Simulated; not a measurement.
**TiGe₂ at a changed volume — field gradients at the nuclei**

The cell is an entry of the Crystallography Open Database (COD), relaxed with PBE at fixed cell and then changed (volume scaled by 0.96, ions relaxed).

Space group Fddd:1 (No. 70); a = 4.9620, b = 8.4779, c = 8.7442 Å.

| site | Wyckoff | site symmetry | x | y | z |
| --- | --- | --- | --- | --- | --- |
| Ti | 8a | 222 | 0.0000 | 0.0000 | 0.0000 |
| Ge | 16g | ..2 | 0.5000 | 0.5000 | 0.6696 |

One atom of each set is listed; the run and its k-mesh use a cell of 6 atoms with edges of 6.09, 5.03, 4.91 Å.

All values are calculated (DFT, PBE, plane waves and PAW, scalar-relativistic, 420 eV cutoff, Γ-centred 12×12×12 k-points, Fermi–Dirac smearing 0.05 eV), not measured.

C_Q = eQV_zz/h, which is 24.18 MHz for Q = 1 b and V_zz = 10²¹ V/m²; η = (V_xx − V_yy)/V_zz.

⁴⁷Ti: I = 5/2, Q = 302.0 mb; ⁷³Ge: I = 9/2, Q = -196.0 mb. Q values from Pyykkö, Mol. Phys. 116, 1328 (2018).

(1) What field gradients does the calculation give at each kind of site?

Answers

(1) 

| site | atoms | first shell | V_zz (10²¹ V/m²) | η | C_Q (MHz) |
| --- | --- | --- | --- | --- | --- |
| Ti | 2 | 10 Ge at 2.55–2.89 Å | -3.42 | 0.68 | -25.0 |
| Ge | 4 | 5 Ti at 2.55–2.89 Å, 9 Ge at 2.58–3.29 Å | -12.02 | 0.24 | 57.0 |

The run finds no gap above 0.1 eV (a metal, or nearly one), so the gradients can move by 10 % or more with the k-mesh. At this changed cell the PBE pressure is 8 GPa.

Time and hardware: the run behind this (6 atoms in its input) took 1.9 min of wall time on one thread of Intel Xeon Platinum 8488C (Sapphire Rapids), with a peak memory of 1.4 GiB. Command: `dft run input.yaml --threads 1 --pin off --max-ram 3072MiB --backend cpu --events-out ev --progress --plain --runs-dir out`. The host was shared, so the time is rough. The program was a development build.
